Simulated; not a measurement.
The system is CuO.

```
CELL_PARAMETERS angstrom
1.99097 -2.15355 0.00000
1.99097 2.15355 0.00000
0.00000 0.00000 5.15593
ATOMIC_POSITIONS crystal
Cu 0.50000 0.00000 0.00000
Cu 0.00000 0.50000 0.50000
O 0.50000 0.50000 0.25000
O 0.50000 0.50000 0.75000
```

Measurements of this composition are mostly on another form, of space group No. 15.

A run of the program on this cell left the log below. Logs are shortened: lines on timing, memory, paths and dates and some standing lists are left out, and cuts for length are marked.

```text
Warning: RAYON_NUM_THREADS=2 ignored (pool sized by the plan → 2); use --threads N
Engine: dft, aarch64-unknown-linux-gnu
Pseudopotentials: kind: paw
Pseudopotential: Cu, paw, valence charge 19, recommended cutoff 420 eV (normal), Cu.paw
Pseudopotential: O, paw, valence charge 6, recommended cutoff 420 eV (normal), O.paw
Functional definition: PBE
  parameter kappa = 0.804
  parameter beta = 0.06672455060314922
  exchange = pbe_x(kappa = kappa, mu = beta*pi^2/3)
  correlation = pbe_c(beta = beta)
Crystal: 4 atoms, lattice volume = 44.214 Å³
Basis set: ecut = 420 eV, 841 PW (Γ), exchange–correlation on 40×40×72 points (8 copies of the dense FFT grid, shifted against one another)
Bands: 30, of which v1, the nominal top of the filled ones, is band 25 counted from 1 (24 counted from 0)
Symmetry: 8 space group operations
Space group: Cccm (ITA 66), of the structure as read, at distance tolerance 3.5e-5 Å
k-points: 75 of 405
Non-local potential: Cu, projectors of the file, l = 0: 3, l = 1: 2, l = 2: 3, l = 3: 1
Non-local potential: O, projectors of the file, l = 0: 2, l = 1: 2, l = 2: 1
PAW form: soft (Blöchl's): semilocal exchange-correlation on the pseudo side does not see the compensation charge
PAW one-centre angular grid: Cu, 590 points (default); XC on 64 Gauss nodes
PAW one-centre angular grid: O, 110 points (default); XC on 64 Gauss nodes
Initial density: superposition of atomic densities (neutral atoms: chi_scale 0, normalization atom), corrected by the library's trained network
Initial wavefunctions: pseudopotential atomic-orbital guess
Functional: x = pbe(κ = 0.804, μ = 0.2195149727645171), c = pbe(β = 0.06672455060314922)
SCF iter   1: F=—  HF=-14382.564308 eV  |F-HF|=—  |Δ(HF+E_count)|=         —  Δρ=5.85e-3  dr2=4.63e-3  ethr=1.77e-3  ⟨swp⟩=5.7  Hψ=8080  notcnv=0
preconditioner: auto → LDOS  [metal: Δε(μ)=0.011 eV  Ē_g=11.095 eV  σ=0.050 eV  W_gap=0.05  n_scr=16 (ndim 8)  ℏωp=32.6 eV  f_vac=0.043  D(μ)=2.27/eV (n_scr^D=18)  β→1.0]
[... 123 lines left out ...]
  E_hartree    = 4360.033058
  E_xc         = -323.997350
  E_vxc        = -415.897495  (∫ρ·V_xc dr)
  E_paw        = -3636.824703  (= ΣΔE_a)
  E_vpaw       = -965.227753  (= ΣTr[D̂ρ^β])
  E_aug_tail   = 0.005587  (compensation charges beyond the density's cutoff)
  E_ewald      = -6532.711745
  E_smearing   = -0.019139  (= −TS)
  E_closure    = 0.000000  (closes the sum)
  Σ components = -14382.550084   (vs F -14382.550084, Δ=0.00e0)
--- Forces (eV/Å), atoms counted from 1 ---
  atom   1  Cu    -0.00000000    -0.00000000     0.00000000
  atom   2  Cu    -0.00000000     0.00000000     0.00000000
  atom   3  O      0.00000000    -0.00000000    -0.00000000
  atom   4  O     -0.00000000     0.00000000     0.00000000
  max |Σ_I F_I| component: 6.31e-29 eV/Å
--- Stress (GPa, compression-positive) ---
        5.029680      -0.000000      -0.000000
       -0.000000       4.974695      -0.000000
       -0.000000      -0.000000       5.001952
  P = ⅓ Tr σ = 5.0021 GPa (50.021 kbar)
--- Band table (eV; the first three rows and the last of 75) ---
  k-point 0: bands = ["-101.4911", "-101.4907", "-58.9849", "-58.9849", "-58.9486", "-58.9425", "-58.6517", "-58.6517", "-8.7307", "-7.3820", "2.9339", "5.7147", "5.7265", "7.4385", "7.7487", "7.7502", "7.8931", "8.2028", "8.6417", "8.8447", "8.8494", "8.8741", "8.9639", "9.3089", "11.9801", "11.9942", "12.7489", "17.4058", "18.6388", "24.7086"]
  k-point 1: bands = ["-101.4911", "-101.4908", "-58.9849", "-58.9849", "-58.9480", "-58.9431", "-58.6517", "-58.6517", "-8.6228", "-7.5384", "3.3279", "5.7310", "5.7408", "7.2388", "7.5596", "7.5598", "7.6369", "7.8912", "8.7984", "8.8827", "8.9552", "9.1533", "9.1590", "9.2159", "11.8105", "11.8233", "13.2634", "16.4914", "19.8865", "24.8289"]
  k-point 2: bands = ["-101.4910", "-101.4909", "-58.9849", "-58.9849", "-58.9465", "-58.9446", "-58.6517", "-58.6517", "-8.3237", "-7.9134", "4.3895", "5.7611", "5.7651", "5.8368", "7.3404", "7.3407", "7.7256", "7.8514", "8.8846", "8.9050", "8.9327", "9.0231", "9.6282", "9.6321", "11.4754", "11.4819", "14.2833", "15.3652", "21.8761", "23.9577"]
  k-point 74: bands = ["-101.4896", "-101.4896", "-58.9977", "-58.9968", "-58.9432", "-58.9431", "-58.6618", "-58.6613", "-7.4066", "-7.2571", "5.0019", "5.0916", "5.3877", "5.6023", "5.8528", "5.9318", "8.2243", "8.4680", "8.8971", "8.9183", "9.1956", "9.2200", "9.8268", "9.8590", "10.4845", "11.2538", "14.7788", "15.9634", "21.9037", "21.9167"]
--- Relaxed structure (7 steps of the walk, 7 accepted, 3 SCFs on fresh bases) ---
  F+E_penalty+E_count = -14382.55008407 eV   max|allowed force component| = 1.527e-16 eV/Å   (the final SCF, on the basis selected at the relaxed cell)
  cell:  # Å, volume = 43.2928 Å³
    - [2.046795745305479, -2.0586016843646533, 5.701431552457534e-18]
    - [2.046795745305479, 2.0586016843646533, -5.7014315524575496e-18]
    - [-1.9657427232337686e-32, -1.365009894425451e-17, 5.1373504641318215]
  atoms:
    - { symbol: Cu, position: [0.5, -2.7755575615628914e-17, -9.62964972193618e-35] }
    - { symbol: Cu, position: [-2.941326625193908e-17, 0.5, 0.4999999999999999] }
    - { symbol: O, position: [0.49999999999999994, 0.49999999999999994, 0.24999999999999994] }
    - { symbol: O, position: [0.49999999999999994, 0.49999999999999994, 0.75] }
```

**Question.** What input gives this log?

**Answer.** Relaxation of cell and atoms with PBE, no spin polarisation. The files as run (others can give the same):

input.yaml
```yaml
crystal:
  lattice:
    - [1.990968, -2.15355, 0.0]
    - [1.990968, 2.15355, 0.0]
    - [0.0, 0.0, 5.155928]
  atoms:
    - { symbol: Cu, position: [0.5, 0.0, 0.0] }
    - { symbol: Cu, position: [0.0, 0.5, 0.5] }
    - { symbol: O, position: [0.5, 0.5, 0.25] }
    - { symbol: O, position: [0.5, 0.5, 0.75] }
hamiltonian:
  xc: pbe
  pseudopotentials: { kind: paw }
kpoints:
  mp_grid: { grid: [9, 9, 5] }
scf:
  occupations: { method: fermi_dirac, width: 0.05 }
output:
  forces: true
  stress: true
  eigenvalues: true
  write_density: true
  write_potential: true
  elf: true
  volumetric_format: npy
relax:
  f_tol: 0.01
  max_steps: 40
  cell: { stress_tol: 0.05, p_target: 5.0 }
```

Potentials or basis: built-in PAW.
Command:
```console
$ dft run input.yaml --threads 2 --pin off --max-ram 5632MiB --backend cpu --events-out ev --progress --plain --runs-dir out
```

Caveat: the plane-wave basis is chosen anew once the cell has moved, so the energies of steps on either side of that aren't comparable; the pressure holds a Pulay correction of +0.7 GPa for the finite cutoff; the run has no spin polarisation; semilocal functionals often make such compounds metallic where correlation or magnetic order opens a gap, which also shifts bond lengths.

Cost: the PBE cell relaxation behind this (4 atoms in its input) took 31 s of wall time on 2 threads of Arm Neoverse V1, with a peak memory of 0.38 GiB. The host was shared, so the time is rough. The program was a development build.
